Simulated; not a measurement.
## GePt₃ (C2/m): electronic heat capacity and spin susceptibility from the density of states

Method: DFT PBEsol, scalar-relativistic, plane waves, PAW.

Plane waves to 420 eV, a k mesh through Γ of 8×8×10 on the computed 8-atom cell and Gaussian smearing (0.10 eV); no spin polarisation.

Relaxed cell: C2/m, a = 7.834 Å, b = 7.825 Å, c = 5.474 Å, α = 90.00°, β = 134.05°, γ = 90.00°, 8 atoms in the primitive cell. Whether it is the stable form of this composition wasn't checked.

The density of states at the Fermi level is 1.159 states/eV in the cell of 8 atoms (2 formula units; both spins, tetrahedra on a 12×12×15 mesh). Averaged over bins of 0.1 eV the density runs from 1.1 to 3.7 states/eV within 0.2 eV of the Fermi level, so the figure hangs on the exact place of that level.

**Question.** What Sommerfeld coefficient and Pauli susceptibility does this give?

**Answer.** Per formula unit N(E_F) = 0.579 states/eV. γ = (π²/3) k_B² N(E_F) N_A = 2.357 mJ/(mol K²) per state/eV, so γ = 1.4 mJ/(mol K²), a mole of formula units. χ_P = μ_B² N(E_F) N_A = 3.23×10⁻⁵ emu/mol per state/eV gives 1.9×10⁻⁵ emu/mol. This is the bare band result: a measured γ of the same phase is as a rule larger by a factor 1 + λ from phonons and spin fluctuations, the spin part of χ is larger by the Stoner factor, and a measured χ also holds orbital and core terms. N(E_F) at one energy is sensitive to the mesh where the density of states has sharp peaks.

Spin-orbit coupling is left out, which matters for the bands of heavy elements.

Cost: 1 run of about 3.3 core-minutes, on AMD EPYC 9R45 (Zen 5) (shared hosts).